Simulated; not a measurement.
**Strain response of SiF$_{4}$**

Theory: DFT PBE, scalar-relativistic, plane waves, PAW. (420 eV cutoff, 4×4×4 k-mesh, Gaussian smearing of 0.02 eV, no spin polarisation)

Reference structure (relaxed):

```xyz
10
Lattice="5.7884 0.0000 0.0000 0.0000 5.7884 0.0000 0.0000 0.0000 5.7884" Properties=species:S:1:pos:R:3 pbc="T T T"
Si    0.0000    0.0000    0.0000
Si    2.8942    2.8942    2.8942
F     1.9837    3.8047    1.9837
F     0.9105    0.9105    0.9105
F     1.9837    1.9837    3.8047
F     3.8047    1.9837    1.9837
F     4.8779    0.9105    4.8779
F     3.8047    3.8047    3.8047
F     4.8779    4.8779    0.9105
F     0.9105    4.8779    4.8779
```

Deformation: all cell vectors scaled alike, the atoms relaxed, all within the symmetry that the strain leaves. Energies are extrapolated to zero smearing. Stress is positive in compression, on the Cartesian axes of the cell above. Gaps are Kohn–Sham gaps over the whole zone.

Strains computed: -6.0, -4.0, -2.0, +2.0, +4.0, +6.0 %.

Task: At which strain does the energy stand 2.6 meV/atom over the relaxed crystal with σxx = -0.20, σyy = -0.20, σzz = -0.20 GPa?

Result: +6.0 %. The gap there is 7.87 eV against 7.82 unstrained.

Timing: 14 of the runs behind this (inputs of 10 atoms) needed 6.7 to 36 s of wall time each (median 27 s), on one thread of Arm Neoverse V2. Of these: PBE single point, 6.7 s; PBE relaxation (6 runs), 19 to 28 s each. This isn't a like-for-like benchmark. The hosts were shared with other jobs. The program was a development build.
